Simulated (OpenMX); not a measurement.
AlAs under changes of volume

One of the cells (22.675 Å³/atom); the others are scaled copies at fixed shape and fractional positions:

```
CELL_PARAMETERS angstrom
0.00000 2.83040 2.83040
2.83040 0.00000 2.83040
2.83040 2.83040 0.00000
ATOMIC_POSITIONS crystal
As 0.75000 0.75000 0.75000
Al 0.00000 0.00000 0.00000
```

| Quantity | Value |
| --- | --- |
| Program | OpenMX 3.8.5 |
| Functional | LDA |
| Potentials or basis | OpenMX 2013 LDA set, As7.0-s3p2d2, Al7.0-s2p2d1, fixed grid of 45 × 45 × 45 points |
| k mesh | 9 × 9 × 9 |
| Occupations | fermi-dirac, width 0.05 eV |
| Spin | no spin polarisation |

```tsv
volume (Å³/atom)	energy over the lowest point (meV/atom)	gap on the mesh (eV)
21.314	?	?
21.768	5.00	1.43
22.221	0.28	1.47
22.675	0.00	1.51
23.128	3.80	1.54
23.582	11.43	1.58
24.035	22.32	1.56
```

What does the run at 21.314 Å³/atom give?

Energy over the lowest point 15.01 meV/atom; gap on the mesh 1.40 eV.

Worked out: A Birch-Murnaghan fit of order 3 (a polynomial in V^(-2/3)) to the other rows has its minimum at 22.47 Å³/atom with B0 = V·E''(V) = 75 GPa and B' = 3.7. It gives 14.70 meV/atom at 21.314 Å³/atom, against the run's 15.01. A parabola through the other rows of the gap, of slope 3.26 eV per unit of ln V there, extrapolates to 1.36 eV, against the run's 1.40.

Energies are extrapolated to zero smearing.

Caveats: the basis has few d functions beyond the semicore shells, which can make volumes several per cent too large; an odd mesh through Γ misses points on the zone boundary, where band edges often lie; the basis of atomic orbitals isn't converged, which shifts pressures, moduli and gaps. Spin-orbit coupling on As is left out.

Cost: 7 timed runs behind this (LDA single point; inputs of 2 atoms) needed 53 to 64 s of wall time each (median 61 s), on one thread of Arm Neoverse V1. Launch command: `openmx AlAs.dat -nt 1 > AlAs.std`. The hosts were shared, so the times are rough.
